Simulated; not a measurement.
Take a crystal in which Ga has been replaced by Al on all its sites, with the cell rescaled by a rough guess (in some cases also distorted within its space group) and nothing relaxed:

```cif
data_structure
_symmetry_space_group_name_H-M 'P 1'
_symmetry_Int_Tables_number 1
_cell_length_a 4.3567
_cell_length_b 4.3567
_cell_length_c 4.3567
_cell_angle_alpha 60.000
_cell_angle_beta 60.000
_cell_angle_gamma 60.000
_cell_volume 58.47
loop_
_atom_site_label
_atom_site_type_symbol
_atom_site_fract_x
_atom_site_fract_y
_atom_site_fract_z
_atom_site_occupancy
Li1 Li 0.00000 0.00000 0.00000 1
Li2 Li 0.25000 0.25000 0.25000 1
Al1 Al 0.50000 0.50000 0.50000 1
Al2 Al 0.75000 0.75000 0.75000 1
```

The calculation used DFT PBE, scalar-relativistic, plane waves, PAW.

Cutoff 420 eV; k points 12×12×12 on the computed 4-atom cell (Γ-centred); Gaussian smearing, width 0.10 eV; no spin polarisation.

Task: Will this cell want to expand or contract, and how hard?

Result: The pressure is 5.4 GPa (positive in compression), so the cell would expand.

Task: Is it a metal on this mesh?

Result: Yes, a band crosses the Fermi level.

Task: What is its energy against the elements in their standard states?

Result: -0.162 eV/atom at this unrelaxed geometry, with the elements in the same functional.

Timing: 3 timed runs behind this took 1.1 to 3.3 s of wall time each, on one thread (processor not recorded). Among them: PBE single point, 1.1 s. The program was a development build.
